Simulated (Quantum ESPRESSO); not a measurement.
**TaP in Quantum ESPRESSO: convergence with k mesh**

Crystal: TaP.

```
Ta P
1.0
    -1.66250    1.66250    5.70070
     1.66250   -1.66250    5.70070
     1.66250    1.66250   -5.70070
Ta P
2 2
Direct
  0.74030 0.76194 0.00133
  0.49918 0.00353 0.49933
  0.16011 0.16753 0.99772
  0.90332 0.40759 0.48116
```

The cell is a database's computed one.

The cell isn't the ideal one: atoms moved at random, drawn with an rms of 0.05 Å.

- Program: Quantum ESPRESSO 7.5
- Task: single point
- Functional: PBE
- Potentials or basis: SSSP 1.3 efficiency PBE
- Cutoff: 748 eV
- Density cutoff: 5987 eV
- k mesh: 1 × 1 × 1
- Occupations: fermi-dirac, width 0.136 eV
- Spin: no spin polarisation

These are the settings of the first run; the series varies k mesh, with any setting tied to it.

Hardware: 1 thread of Arm Neoverse V1, on a shared host.

| k mesh | energy less the tightest run, at zero smearing (meV/atom) | pressure (GPa) | largest force (eV/Å) | SCF cycles | CPU time (s) | peak memory (GiB) |
| --- | --- | --- | --- | --- | --- | --- |
| 1 × 1 × 1 | 1376.95 | 6.94 | 2.579 | 11 | 31 | 0.46 |
| 2 × 2 × 2 | 185.00 | 5.78 | 0.657 | 10 | 55 | 0.47 |
| 3 × 3 × 3 | 44.65 | 3.37 | 0.831 | 10 | 77 | 0.48 |
| 4 × 4 × 4 | 23.78 | 2.77 | 0.814 | 11 | 170 | 0.5 |
| 5 × 5 × 5 | 0.00 | 2.47 | 0.819 | 11 | 280 | 0.53 |
| 6 × 6 × 6 | timed out after 330 s | - | - | - | - | - |

Not settled before the last step: the energy (to 1 meV/atom), the pressure (to 0.1 GPa), the largest force (to 0.005 eV/Å). Meshes of other sizes hit other points, so gaps and Fermi surfaces needn't settle smoothly. The tightest run that finished is the yardstick and may itself not be fully converged.

Caveat, for the tightest run too: the k mesh is coarse (spacing up to 0.53 Å⁻¹), so the values aren't converged. The run has no spin-orbit coupling, so splittings on Ta are missing.
